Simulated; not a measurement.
## Clamped-ion strain scan in RbBr

Method: DFT LDA, scalar-relativistic, plane waves, PAW. Cutoff 420 eV, Γ-centred 6×6×6 k-points, Gaussian smearing of 0.05 eV. No spin polarisation. Energies are free energies at this smearing, counted from the undisturbed cell; pressure is positive in compression.

Zero of the scan (as given, not relaxed at this level; it stands at -1.2 GPa):

```xyz
2
Lattice="0.0000 3.4275 3.4275 3.4275 0.0000 3.4275 3.4275 3.4275 0.0000" Properties=species:S:1:pos:R:3 pbc="T T T"
Rb    0.0000    0.0000    0.0000
Br    3.4275    3.4275    3.4275
```

The cell is strained by ε times the Voigt pattern (1, 0, 0, 0, 0, 0) (xx, yy, zz, yz, xz, xy; engineering shear) with fractional coordinates fixed.

Question: Over the sampled range (-0.1000 to 0.1000), is the undisturbed cell the lowest point?

Answer: No: the energy is lower at ε = -0.0250, -5.2 in ΔE (meV/atom).

Question: Which end lies higher in energy, -0.1000 or +0.1000?

Answer: +0.1000: 51.8 against 33.4.

Question: Does the gap on the k-mesh survive along the scan?

Answer: It is 3.95 eV at the start and stays between 3.71 and 4.00 eV.

The scan:

| ε | ΔE (meV/atom) |
| --- | --- |
| -0.1000 | 33.4 |
| -0.0750 | 8.0 |
| -0.0500 | -3.5 |
| -0.0250 | -5.2 |
| 0.0000 | 0.0 |
| 0.0250 | 9.7 |
| 0.0500 | 22.3 |
| 0.0750 | 36.6 |
| 0.0875 | 44.2 |
| 0.1000 | 51.8 |

Run times: 10 of the runs behind this (LDA single point; inputs of 2 atoms) needed 1 to 1.8 s of wall time each (median 1.2 s), on one thread (processor not recorded). Launch command: `dft run input.yaml --threads 1 --pin off --max-ram 1228MiB --backend cpu --events-out ev --progress --plain --runs-dir out`. The program was a development build.
